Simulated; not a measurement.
**LaNiO₃**

Level of theory: DFT, PBE+U (U_eff = 6.2 eV on Ni 3d), scalar-relativistic, collinear spin; plane waves to 420 eV with PAW datasets, Γ-centred 6×6×6 mesh, 0.05 eV Gaussian smearing; PAW files: the program's generated set soft_2.

```cif
data_structure
_symmetry_space_group_name_H-M 'P 1'
_symmetry_Int_Tables_number 1
_cell_length_a 5.4590
_cell_length_b 5.4590
_cell_length_c 5.4590
_cell_angle_alpha 61.717
_cell_angle_beta 61.717
_cell_angle_gamma 61.717
_cell_volume 119.46
loop_
_atom_site_label
_atom_site_type_symbol
_atom_site_fract_x
_atom_site_fract_y
_atom_site_fract_z
_atom_site_occupancy
La1 La 0.25000 0.25000 0.25000 1
La2 La 0.75000 0.75000 0.75000 1
Ni1 Ni 0.00000 0.00000 0.00000 1
Ni2 Ni 0.50000 0.50000 0.50000 1
O1 O 0.81805 0.68195 0.25000 1
O2 O 0.25000 0.81805 0.68195 1
O3 O 0.68195 0.25000 0.81805 1
O4 O 0.18195 0.31805 0.75000 1
O5 O 0.75000 0.18195 0.31805 1
O6 O 0.31805 0.75000 0.18195 1
```

The chain of runs began from a cell as deposited in COD, expanded in volume.

Magnetic state: ferromagnetic, site spin moments Ni 1.38; O -0.14 μB.

Cell and atoms are those of this level's equilibrium.

Path: Γ–T–H2 | H0–L–Γ–S0 | S2–F–Γ, with Γ = (0.000, 0.000, 0.000), T = (0.500, 0.500, 0.500), H2 = (0.743, 0.257, 0.500), H0 = (0.500, -0.257, 0.257), L = (0.500, 0.000, 0.000), S0 = (0.378, -0.378, 0.000), S2 = (0.622, 0.000, 0.378), F = (0.500, 0.000, 0.500) in reciprocal vectors of the calculation's cell.

Question: Is it a metal or an insulator, and if it has a gap, where are the band edges on this path?

Answer: A metal: bands cross the Fermi level.

Levels between -4 and 4 eV from the Fermi level at the path's named points:
```tsv
point	spin	below E_F (eV)	above E_F (eV)
Γ	up	-3.61 -3.61 -3.29 -1.84 -1.42 -1.42 -1.26 -1.26 -1.22 -1.13 -0.95 -0.95 -0.57 -0.57 -0.24	1.34 1.34
Γ	down	-3.86 -3.86 -3.48 -3.09 -3.09 -1.96 -1.54 -1.54 -1.24 -1.22 -1.22 -1.20 -1.20 -1.08 -0.77 -0.77 -0.53	2.43 2.43
T	up	-2.04 -2.04 -2.04 -2.04 -2.03 -2.03 -1.36 -1.36 -1.36 -1.36 -1.27 -1.27 -0.15 -0.15 -0.15 -0.15	
T	down	-3.39 -3.39 -3.39 -3.39 -1.99 -1.99 -1.83 -1.83 -1.83 -1.83 -1.36 -1.36 -1.19 -1.19 -1.19 -1.19	3.31 3.31 3.31 3.31
H2 and H0	up	-3.40 -3.40 -3.20 -3.20 -2.51 -2.51 -2.08 -2.08 -1.54 -1.54 -1.23 -1.23 -1.11 -1.11 -0.61 -0.61	0.55 0.55
H2 and H0	down	-3.54 -3.54 -3.29 -3.29 -2.51 -2.51 -2.06 -2.06 -1.57 -1.57 -1.38 -1.38 -1.19 -1.19 -0.84 -0.84	2.69 2.69 3.78 3.78
L	up	-2.45 -2.45 -2.14 -2.14 -1.88 -1.88 -1.41 -1.41 -1.18 -1.18 -0.95 -0.95	0.07 0.07 0.23 0.23
L	down	-3.50 -3.50 -3.28 -3.28 -2.19 -2.19 -1.85 -1.85 -1.75 -1.75 -1.26 -1.26 -1.03 -1.03 -0.72 -0.72	3.33 3.33 3.41 3.41
S0 and S2	up	-3.15 -3.12 -3.12 -2.64 -2.44 -2.24 -1.87 -1.63 -1.40 -1.39 -1.10 -0.94 -0.76 -0.76 -0.63	0.17 0.95
S0 and S2	down	-3.79 -3.50 -3.34 -3.13 -2.65 -2.45 -2.11 -1.91 -1.75 -1.53 -1.38 -1.23 -1.19 -1.08 -0.95 -0.61	2.68 2.76 3.51
F	up	-3.93 -3.80 -2.93 -2.88 -2.78 -2.41 -2.32 -2.14 -1.66 -1.45 -1.39 -1.02 -0.95 -0.93 -0.84 -0.73	0.07 1.32
F	down	-3.97 -3.96 -3.14 -3.12 -2.94 -2.52 -2.12 -1.80 -1.61 -1.57 -1.53 -1.12 -1.11 -1.10 -0.91 -0.63	2.41 2.78 3.35
```

Open d and f shells can converge to several self-consistent states; this is the one that the run reached. Scalar-relativistic only: spin–orbit splittings of the heavy atoms' levels are missing. Site moments are of spin, integrated over atomic spheres. The relaxed cell is 6 % larger in volume than the cell of this structure in the Crystallography Open Database (11.25 Å³/atom, 1992).

Time and hardware: the run behind this (10 atoms in its input, 2 SCF iterations) took 74 s on 4 threads of AMD EPYC 7R43 (Zen 3), with a peak memory of 1.6 GiB. Command: `dft run input.yaml --threads 4 --pin off --max-ram 8192MiB --backend cpu --events-out ev --progress --plain --runs-dir out`. The host was shared with other jobs. The program was a development build.
